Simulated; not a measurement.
## Is this WBr6 structure stable?

It was relaxed at this level from a Materials Project cell.

Computed with an electronic-structure code, DFT PBE, scalar-relativistic, plane waves, PAW. Settings of the last relaxation (7-atom cell): 420 eV, 6×6×6 k points, Gaussian smearing of 0.02 eV, no spin polarisation.

```cif
data_structure
_symmetry_space_group_name_H-M 'P 1'
_symmetry_Int_Tables_number 1
_cell_length_a 7.4327
_cell_length_b 7.4327
_cell_length_c 7.4327
_cell_angle_alpha 56.175
_cell_angle_beta 56.175
_cell_angle_gamma 56.175
_cell_volume 264.64
loop_
_atom_site_label
_atom_site_type_symbol
_atom_site_fract_x
_atom_site_fract_y
_atom_site_fract_z
_atom_site_occupancy
W1 W 0.00000 0.00000 0.00000 1
Br1 Br 0.08675 0.35974 0.78233 1
Br2 Br 0.35974 0.78233 0.08675 1
Br3 Br 0.78233 0.08675 0.35974 1
Br4 Br 0.91325 0.64026 0.21767 1
Br5 Br 0.64026 0.21767 0.91325 1
Br6 Br 0.21767 0.91325 0.64026 1
```

Energies over the elements count from the elements' standard structures at the same level, with no fitted energy shifts. The references include crystalline Br.

Q: These tests were run: energy against the elements; phonons at Γ; elastic tensor. What do they show?

A:

```
                       test                       result
energy against the elements               −0.483 eV/atom
               phonons at Γ  lowest optical mode 18 cm⁻¹
             elastic tensor       least eigenvalue 1 GPa
```

It fails none of these tests. Competing phases weren't compared here. Phonons away from Γ weren't computed.

No dispersion correction is applied, so the spacing and binding between layers, chains or molecules are poorly described. These runs have no spin–orbit coupling, which can matter for W. The reference form of Br is held partly by dispersion forces, which this level lacks. The run for the phonons used a 6×6×6 k mesh. The run for the elastic tensor used a 6×6×6 k mesh.

Wall time of the runs, where recorded: PBE single point (7 atoms), 1.8 s; PBE cell relaxation (2 runs, 7 atoms), 25 to 87 s each; PBE elastic-constant run (7 atoms), 16 min; PBE phonon run, 18 min. They ran on one thread of Intel Xeon 6975P-C (Granite Rapids). Launch command: `dft run input.yaml --threads 1 --pin off --max-ram 2560MiB --backend cpu --events-out ev --progress --plain --runs-dir out`. This isn't a like-for-like benchmark. The hosts were shared with other jobs. The program was a development build.
